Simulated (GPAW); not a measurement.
Runs of GPAW 26.7.0 on MnBr2. The structure is trigonal, space group P-3m1 (No. 164). Conventional cell: a = 3.820 Å, b = 3.820 Å, c = 6.190 Å, α = 90.00°, β = 90.00°, γ = 120.00°. Br (site symmetry 3m) is surrounded by 3 Mn at 2.69 Å. Around Mn (site symmetry -3m) lie 6 Br at 2.69 Å. 

```tsv
task	level	potentials or basis	cell	k mesh	cutoff (eV)	smearing	maxiter	convergence	ranks	response ecut	response k mesh	gap on the mesh (eV)	pressure (GPa)	moment (μB)	largest force (eV/Å)
single point	LDA	the program's PAW data sets (release 1.2.1) made for this functional, pw	as given	7 × 7 × 4	450	fermi-dirac 0.05 eV	120	default	-	-	-	1.07	-3.4	5.00	(a)
single point	PBEsol	PAW data sets generated in the run's folder for this functional, pw	atoms moved at random, drawn with an rms of 0.05 Å	8 × 8 × 5	600	fermi-dirac 0.05 eV	150	-	4	-	-	1.28	-0.4	5.00	0.19
dielectric tensor	PBEsol	PAW data sets generated in the run's folder for this functional, pw	as given	7 × 7 × 4	450	fermi-dirac 0.001 eV	150	-	-	80 eV	13 × 13 × 7	1.34	-	5.00	-
single point	PBEsol	PAW data sets generated in the run's folder for this functional, pw	as given	7 × 7 × 4	450	fermi-dirac 0.05 eV	120	default	-	-	-	1.34	-1.2	5.00	0.36
dielectric tensor	LDA	the program's PAW data sets (release 1.2.1) made for this functional, pw	as given	7 × 7 × 4	450	fermi-dirac 0.001 eV	150	-	-	80 eV	13 × 13 × 7	1.07	-	5.00	-
```

Alike in all rows: spin collinear, ferromagnetic start.

Question: Estimate the missing entries.

Answer: (a) 0.51.

Caveats: an odd mesh through Γ misses points on the zone boundary, where band edges often lie; the cell's inner coordinates are idealised or old, which leaves forces on the atoms; the cutoff is short for stress and forces, so pressures can be off by a GPa or more (some runs); the long-wavelength limit can be off by several per cent where d states take part (some runs); this functional lacks dispersion, which binds the layers, so the pressure and a relaxed spacing across them are unreliable (some runs).

A k mesh can miss the band edges, and the runs leave out spin-orbit coupling on Br.

Timing: 5 timed runs behind this (inputs of 3 atoms) needed 32 s to 9.5 min of wall time each (median 62 s), on 1 to 4 threads or MPI ranks of various Arm Neoverse and Intel Xeon processors. Among them: LDA single point, 32 s on one thread; PBEsol single point (2 runs), 38 to 62 s each on 1 to 4 threads or MPI ranks. The times give a sense of scale, and aren't a controlled comparison. The hosts were shared with other jobs.
